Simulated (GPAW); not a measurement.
Crystal: GaP.

```xyz
4
Lattice="3.8417 0.0000 0.0000 -1.9209 3.3270 0.0000 0.0000 0.0000 6.3329" Properties=species:S:1:pos:R:3 pbc="T T T"
Ga    0.0000    2.2180    0.0003
Ga    1.9209    1.1090    3.1668
P     0.0000    2.2180    2.3682
P     1.9209    1.1090    5.5346
```

Measurements of this composition are mostly on another form, of space group No. 216.

Program: GPAW 26.7.0. Alike in all runs: cell as given; smearing fermi-dirac 0.05 eV.

Q: Order these runs on this cell by their pressure, lowest first.
A. level TPSS; potentials or basis GPAW PAW data sets (gpaw-data 1.2.1), pw; spin SOC, no magnetisation; k mesh 6 × 6 × 3; cutoff (eV) 600; maxiter 150; band path GMKGALHA,LM,KH; band points 80; spin axis theta (degrees) 54.7
B. level LDA; potentials or basis the program's PAW data sets (release 1.2.1) made for this functional, pw; spin off; k mesh 7 × 7 × 4; cutoff (eV) 500; maxiter 120; convergence default
C. level MS2; potentials or basis GPAW PAW data sets (gpaw-data 1.2.1), pw; spin SOC, no magnetisation; k mesh 6 × 6 × 3; cutoff (eV) 600; maxiter 150; band path GMKGALHA,LM,KH; band points 80; spin axis theta (degrees) 0

A: B (-0.8 GPa), C (2.3 GPa), A (4.0 GPa).

Caveats: spin-orbit coupling was added after a scalar SCF, so levels and gaps hold it while energy, forces, pressure and moments don't (some runs); this program's spin-orbit splittings come out too wide for heavy elements (some runs); the PAW data sets were made with another functional, which shifts forces and pressure a little (some runs); the cutoff is short for stress and forces, so pressures can be off by a GPa or more (some runs); an odd mesh through Γ misses points on the zone boundary, where band edges often lie (some runs).

Runs at the PBE level aren't shown here.

Wall times with 4 atoms in the input: LDA single point, 16 s on one thread of Arm Neoverse V1; TPSS band structure, 2.5 min on one thread of AMD EPYC 7R13 (Zen 3); MS2 band structure, 3.7 min on one thread of Intel Xeon Platinum 8259CL (Skylake/Cascade Lake). The times give a sense of scale, and aren't a controlled comparison. The hosts were shared, so the times are rough.
